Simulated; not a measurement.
# ScAl3C3 — ²⁷Al NMR of the central transition

Cell: a Materials Project structure (computed, not necessarily an observed phase), taken as it stands.

Space group P6_3/mmc (No. 194); a = 3.3452, c = 16.7226 Å, γ = 120.00°.

| site | Wyckoff | site symmetry | x | y | z |
| --- | --- | --- | --- | --- | --- |
| Sc | 2a | -3m. | 0.0000 | 0.0000 | 0.0000 |
| Al3 | 4f | 3m. | 0.3333 | 0.6667 | 0.3702 |
| Al6 | 2d | -6m2 | 0.3333 | 0.6667 | 0.7500 |
| C9 | 2c | -6m2 | 0.3333 | 0.6667 | 0.2500 |
| C11 | 4f | 3m. | 0.6667 | 0.3333 | 0.4127 |

One atom of each set is listed.

Level of theory: DFT, r2SCAN, plane waves and PAW, scalar-relativistic, 500 eV cutoff, Γ-centred 11×11×2 k-points, Fermi–Dirac smearing 0.05 eV.

²⁷Al has I = 5/2 and Q = 146.6 mb (Pyykkö 2018); at 11.7 T its Larmor frequency is ν₀ = 129.9 MHz. Only the quadrupole interaction is simulated: positions count from each site's isotropic chemical shift, and shift anisotropy, dipolar and J coupling are left out, though they dominate static lines narrower than about 10 kHz.

(1) What does the ²⁷Al spectrum (static powder) show for each site?

Answers

(1) 

```
site                        first shell  C_Q (MHz)     η  P_Q (MHz)  δ_QIS (ppm)  breadth (kHz)
 Al3                 4 C at 2.01–2.06 Å      -1.25  0.00       1.25       -0.554          0.375
 Al6  3 C at 1.93 Å; also 2 C at 2.72 Å       26.1  0.00       26.1         -243            164
```

δ_QIS = −(ν_Q²/30ν₀²)[I(I+1) − 3/4](1 + η²/3) × 10⁶ ppm with ν_Q = 3|C_Q|/[2I(2I−1)]; it falls as 1/B₀² in ppm, and the breadth as 1/B₀ in kHz.

An axis of threefold or higher order runs through Al3 and Al6, so V_zz lies along it and η is zero.

With a gap of 0.3 eV under a smearing of 0.05 eV the band edges are partly filled, so small gradients can hang on the smearing and the k-mesh. With these PAW files V_zz is typically within 2 to 3 % of all-electron values, but misses above 10 % occur on Al.

Run time: the run behind this (14 atoms in its input) took 42 s (wall time) on one thread of Arm Neoverse V1. Launch command: `dft run input.yaml --threads 1 --pin off --max-ram 2560MiB --backend cpu --events-out ev --progress --plain --runs-dir out`. The host was shared, and the program was a development build.
